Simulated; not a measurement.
The system is BW2.

```
CELL_PARAMETERS angstrom
-2.78400 2.78400 2.37200
2.78400 -2.78400 2.37200
2.78400 2.78400 -2.37200
ATOMIC_POSITIONS crystal
W 0.83080 0.66920 0.50000
W 0.33080 0.83080 0.16160
W 0.16920 0.33080 0.50000
W 0.66920 0.16920 0.83840
B 0.75000 0.75000 0.00000
B 0.25000 0.25000 0.00000
```

| Property | Result |
| --- | --- |
| Program | unnamed code |
| Task | relaxation of cell and atoms |
| Functional | revPBE |
| Potentials or basis | built-in PAW |
| Cutoff | 420 eV (not typed: the program's choice for these potentials) |
| k mesh | 7 × 7 × 7 |
| Occupations | fermi-dirac, width 0.05 eV |
| Spin | no spin polarisation |

At the start: volume 12.26 Å³/atom.

Problem. Where does the relaxation end?

Solution. It ends after 5 steps and the volume is 12.54 Å³/atom (+2.3 %); space group I4/mcm (No. 140, to 0.05 Å).

The path:
```csv
step,energy change (eV),largest force (eV/Å),volume (Å³)
1,0.0000,0.0960,73.54
2,-0.0406,0.0406,75.34
3,-0.0409,0.0108,75.24
4,-0.0409,0.0005,75.24
5,-0.0423,0.0005,75.24
```

Final structure:
```xyz
6
Lattice="-2.8000 2.8000 2.3991 2.8000 -2.8000 2.3991 2.8000 2.8000 -2.3991" Properties=species:S:1:pos:R:3 pbc="T T T"
W     0.9516    1.8484    2.3991
W     1.8484   -0.9516    2.3991
W     1.8484    0.9516    0.0000
W     0.9516    3.7516    0.0000
B     0.0000    0.0000    3.5987
B     0.0000    0.0000    1.1996
```

Caveat: the plane-wave basis is chosen anew once the cell has moved, so the energies of steps on either side of that aren't comparable; the PAW data sets come from PBE, with cores solved anew for the run's functional, which leaves a small shift of forces and pressure.

Run time: the revPBE cell relaxation behind this (6 atoms in its input) took 19 s of wall time on 2 threads of AMD EPYC 7R43 (Zen 3), with a peak memory of 0.46 GiB. Command: `dft run input.yaml --threads 2 --pin off --max-ram 5632MiB --backend cpu --events-out ev --progress --plain --runs-dir out`. The host was shared with other jobs. The program was a development build.
